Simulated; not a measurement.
SiH3Cl on a (110) slab of GaSb (F-43m (No. 216)), 4 planes, outer planes GaSb (top) and GaSb (bottom), 1 a cell of 53.1 Å², relaxed and still whole (its atoms last):

```
CELL_PARAMETERS angstrom
8.66808 0.00000 0.00000
0.00000 6.12926 0.00000
0.00000 0.00000 26.79806
ATOMIC_POSITIONS crystal
Ga 0.25000 0.50000 0.29853
Ga 0.75000 0.50000 0.29853
Sb 0.50000 0.25000 0.29853
Sb 0.00000 0.25000 0.29853
Ga 0.50000 0.00000 0.37939
Ga 0.00000 0.00000 0.37939
Sb 0.75000 0.75000 0.37939
Sb 0.25000 0.75000 0.37939
Ga 0.74888 0.50642 0.46476
Ga 0.24935 0.51234 0.46642
Sb 0.00021 0.25981 0.45917
Sb 0.49822 0.25780 0.46028
Ga 0.99940 0.94893 0.52655
Ga 0.49496 0.94146 0.52649
Sb 0.24613 0.72500 0.55446
Sb 0.74854 0.72695 0.55071
Si 0.83613 0.28402 0.62755
Cl 0.89555 0.01719 0.67185
H 0.94109 0.27484 0.58310
H 0.86185 0.48384 0.65773
H 0.67259 0.25351 0.61200
```

These are results of DFT PBE+D3(BJ), scalar-relativistic, plane waves, PAW, not measurements. Plane waves to 420 eV, a k mesh through Γ of 2×3×1 on the computed 21-atom cell and Gaussian smearing (0.10 eV); no spin polarisation. A dipole correction removes the field between periodic images along c.

It binds with 0.47 eV a molecule against the clean slab and the free molecule (no zero-point or thermal terms); its shortest contact is H–Ga 2.56 Å. Take first-order desorption with no barrier to adsorption, no reaction on the face and an assumed prefactor of 10^13 s⁻¹.

(1) How long does a molecule stay at 300 K?

(2) Where does its peak lie in a desorption experiment heated at 1 K/s?

(3) Is this physisorption or chemisorption?

The clean reference is an ideal cut relaxed in this small cell. Real faces with dangling bonds reconstruct or are passivated, and a lower clean face would weaken the binding, shorten τ and lower T_p.

Results:

(1) τ = ν⁻¹·exp(E/k_BT) with k_BT = 0.0259 eV: E/k_BT = 18.2, so τ ≈ 8×10^-6 s. At about one hit a site a second (10⁻⁶ mbar) the coverage is near τ × 1 s⁻¹, so a layer needs roughly 1×10^-1 mbar.

(2) The peak obeys E/(k_B·T_p²) = (ν/β)·exp(−E/k_BT_p). Solving gives T_p ≈ 172 K (E/k_BT_p = 31.6). An error of 0.1 eV in E moves it by about 37 K, and larger molecules have larger prefactors, which lowers it.

(3) The tightest contact, Si–Sb 3.49 Å, is 1.40 times the sum of covalent radii, and deformation and lateral interaction add up to -0.01 eV; under 0.01 e cross the plane between them. This is physisorption.

Wall time of the runs, where recorded: PBE+D3(BJ) cell relaxation (2 atoms), 2.3 s; PBE+D3(BJ) single point (3 runs, 5 to 21 atoms), 8.6 to 68 s each; PBE+D3(BJ) relaxation (4 runs, 5 to 21 atoms), 32 s to 42 min each. They ran on 4 threads of various AMD EPYC processors. Launch command of the longest: `dft run input.yaml --threads 4 --pin off --max-ram 10240MiB --backend cpu --events-out ev --progress --plain --runs-dir out`. The times give a sense of scale, and aren't a controlled comparison. The hosts were shared with other jobs. The program was a development build.
